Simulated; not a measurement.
A 12-atom cell of NaBH4 (P4_2/nmc) from a materials database, relaxed with r2SCAN+rVV10. The symmetry is P4_2/nmc (No. 137, tetragonal); a = 4.258 Å, c = 5.769 Å in the conventional setting, 8.72 Å³ an atom. Na is surrounded by 12 H at 2.40–2.51 Å and 6 B at 2.88–3.01 Å; B is surrounded by 4 H at 1.22 Å and 6 Na at 2.88–3.01 Å; H is surrounded by 1 B at 1.22 Å and 3 Na at 2.40–2.51 Å.

```
Na B H
1.0
     4.25814    0.00000    0.00000
     0.00000    4.25814    0.00000
     0.00000    0.00000    5.76934
Na B H
2 2 8
Direct
  0.50000 0.50000 0.50000
  0.00000 0.00000 0.00000
  0.50000 0.50000 0.00000
  0.00000 0.00000 0.50000
  0.99963 0.23444 0.37868
  0.00037 0.76556 0.37868
  0.23444 0.00037 0.62132
  0.49963 0.26556 0.12132
  0.26556 0.50037 0.87868
  0.76556 0.99963 0.62132
  0.73444 0.49963 0.87868
  0.50037 0.73444 0.12132
```

3 runs of the program on this cell differ in the functional (and in the settings that go with it). Levels are in eV from each run's valence top; v1 is the last filled band, c1 the first empty one.

Run A, mean stress +0.9 GPa (compression positive):
```
point     v5     v3     v1     c1     c2     c3
    Γ  -1.10  -0.59   0.00   8.47   9.09   9.27
    X  -2.12  -1.25  -0.54   9.69   9.69  10.31
    M  -2.64  -1.27  -0.86   8.47   8.47   9.40
    Z  -1.58  -0.98  -0.16   8.73   8.73  10.67
    R  -2.76  -0.64  -0.53   8.93   8.93  11.35
    A  -2.04  -2.04  -1.04  10.47  10.47  10.66
```

Run B, mean stress +0.4 GPa (compression positive):
```
point     v5     v3     v1    c1    c2    c3
    Γ  -1.03  -0.55   0.00  6.92  7.60  7.92
    X  -2.00  -1.18  -0.50  8.20  8.20  8.74
    M  -2.48  -1.20  -0.81  6.93  6.93  8.05
    Z  -1.49  -0.92  -0.16  7.22  7.22  9.17
    R  -2.59  -0.60  -0.50  7.39  7.39  9.90
    A  -1.93  -1.93  -0.98  9.08  9.08  9.08
```

Run C, mean stress +1.0 GPa (compression positive):
```
point     v5     v3     v1    c1    c2     c3
    Γ  -1.09  -0.58   0.00  7.73  8.35   8.52
    X  -2.10  -1.23  -0.53  8.94  8.94   9.55
    M  -2.61  -1.26  -0.85  7.74  7.74   8.65
    Z  -1.56  -0.97  -0.16  7.99  7.99   9.92
    R  -2.72  -0.63  -0.53  8.19  8.19  10.59
    A  -2.02  -2.02  -1.03  9.71  9.71   9.90
```

Problem. Match the runs to r2SCAN, HSE06, PBE0.

Solution. A is PBE0, B is r2SCAN, C is HSE06. In order of the gap: r2SCAN 6.81, HSE06 7.59, PBE0 8.33 eV.

Spin-unpolarised throughout; all numbers are computed.

The stress of a hybrid is loosely converged in these runs.

The meshes of the hybrids are coarse, so their gaps aren't converged to the digits shown.

Time and hardware: 6 timed runs behind this (inputs of 12 atoms) took 43 s to 2.5 min of wall time each (median 61 s), on one NVIDIA H100 GPU, with 2 threads of AMD EPYC 7R13 (Zen 3). Of these: r2SCAN single point, 43 s; PBE band structure, 49 s; r2SCAN+rVV10 relaxation, 66 s; PBE0 single point, 2 min; HSE06 single point, 2.5 min. Each time covers all that its run computed. The hosts were shared with other jobs. The program was a development build.
